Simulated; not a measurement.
A plane-wave DFT run (scalar-relativistic PAW potentials unless the input names others): input and command.

```yaml
crystal:
  lattice:
    - [3.0800971702, 0.0, 0.0]
    - [-1.5400485851, 2.6674423955, 0.0]
    - [0.0, 0.0, 5.1170832913]
  atoms:
    - { symbol: B, position: [0.6666666667, 0.3333333333, 0.5007406378] }
    - { symbol: B, position: [0.3333333333, 0.6666666667, 0.0007406378] }
    - { symbol: P, position: [0.6666666667, 0.3333333333, 0.8742593622] }
    - { symbol: P, position: [0.3333333333, 0.6666666667, 0.3742593622] }
basis:
  ecutwfc: 420
kpoints:
  mp_grid: { grid: [12, 12, 8] }
hamiltonian:
  xc: lda
scf:
  occupations: { method: fixed }
  mixing: { algorithm: broyden, beta: 0.95, ndim: 1, preconditioner: none }
  max_iter: 75
output:
  forces: true
  eigenvalues: true
  stress: true
```

```bash
dft run input.yaml --threads 1 --pin off --max-ram 3072MiB --backend cpu --events-out ev --progress --plain --runs-dir out
```

Abridged log:
```
Basis set: ecut = 420 eV, 809 PW (Γ)
Bands: 12, of which v1, the nominal top of the filled ones, is band 8 counted from 1 (7 counted from 0)
Symmetry: 12 space group operations
k-points: 95 of 1152 (time reversal used)
SCF iter   1: F=—  HF=-1753.095968 eV  |F-HF|=—  |Δ(HF+E_count)|=         —  Δρ=5.51e-3  dr2=8.27e-3  ethr=1.77e-3  ⟨swp⟩=4.5  Hψ=6596  notcnv=0  defer=160
SCF iter   2: F=—  HF=-1753.096025 eV  |F-HF|=—  |Δ(HF+E_count)|=   5.67e-5  Δρ=3.12e-3  dr2=5.00e-3  ethr=5.17e-5  ⟨swp⟩=2.1  Hψ=2763  notcnv=0  defer=187  κ⁻¹=1.0e0(r=1)
SCF iter   3: F=—  HF=-1753.094282 eV  |F-HF|=—  |Δ(HF+E_count)|=   1.74e-3  Δρ=6.39e-4  dr2=2.06e-4  ethr=3.12e-5  ⟨swp⟩=2.0  Hψ=2093  notcnv=0  defer=187  κ⁻¹=1.0e0(r=1)
SCF iter   4: F=—  HF=-1753.094210 eV  |F-HF|=—  |Δ(HF+E_count)|=   7.27e-5  Δρ=7.64e-5  dr2=3.01e-6  ethr=1.29e-6  ⟨swp⟩=2.0  Hψ=1809  notcnv=0  defer=183  κ⁻¹=1.0e0(r=1)
SCF iter   5: F=—  HF=-1753.094209 eV  |F-HF|=—  |Δ(HF+E_count)|=   4.01e-7  Δρ=3.68e-5  dr2=6.77e-7  ethr=1.88e-8  ⟨swp⟩=2.0  Hψ=1892  notcnv=0  defer=62  κ⁻¹=1.0e0(r=1)
SCF iter   6: F=—  HF=-1753.094209 eV  |F-HF|=—  |Δ(HF+E_count)|=   2.05e-7  Δρ=2.09e-5  dr2=2.27e-7  ethr=4.23e-9  ⟨swp⟩=2.0  Hψ=1899  notcnv=0  defer=62  κ⁻¹=1.0e0(r=1)
SCF iter   7: F=-1753.094209 eV  HF=-1753.094209 eV  |F-HF|=3.87e-8  |Δ(HF+E_count)|=   6.33e-8  Δρ=9.70e-6  dr2=4.99e-8  ethr=6.25e-10  ⟨swp⟩=6.9  Hψ=6258  notcnv=0
SCF 1 converged in 7 iterations: F = -1753.094209 eV  dr2 = 4.99e-8
SCF converged after 7 iterations
Stability not checked: this state was not tested for a lower state beside it, because the mixer in use, unlike msr1, does not test its closes by its own steps (another_mixer; see scf.mixing.algorithm and scf.lower_state_search)
Free energy (F): -1753.094209 eV
Harris-Foulkes:  -1753.094209 eV  (|F-HF|=3.87e-8)
Internal energy: -1753.094209 eV  (E = F + TS)
E sigma→0 (E₀):  -1753.094209 eV
Fermi energy:    10.914922 eV
--- Forces (eV/Å), atoms counted from 1 ---
  atom   1  B      0.00000000     0.00000000     0.00001806
  atom   2  B      0.00000000     0.00000000     0.00001806
  atom   3  P      0.00000000     0.00000000     0.00005711
  atom   4  P      0.00000000     0.00000000     0.00005711
--- Stress (GPa, compression-positive) ---
       14.998162       0.000000       0.000000
        0.000000      14.998162       0.000000
        0.000000       0.000000      14.998658
  P = ⅓ Tr σ = 14.9983 GPa (149.983 kbar)
```

One setting here is unusual or wrong in general: mixing far too strong (scf.mixing: not typed → {"algorithm": "broyden", "beta": 0.95, "ndim": 1, "preconditioner": "none"}). For this cell it did little harm to the result: the run converged in 7 SCF iterations with an energy at zero smearing within 0.01 meV/atom of the reference's, pressure 15.00 GPa, largest force 0.000 eV/Å, gap on the mesh 0.43 eV. A reference run on usual settings, whose relaxation ended at this geometry, converged, and the end of its own relaxation has pressure 15.00 GPa, largest force 0.000 eV/Å, gap on the mesh 0.43 eV (its cell was held, or driven to that pressure on purpose).

It took 3.6 s on 1 thread of Intel(R) Xeon(R) Platinum 8488C (Sapphire Rapids) (shared host), peak memory 0.39 GiB.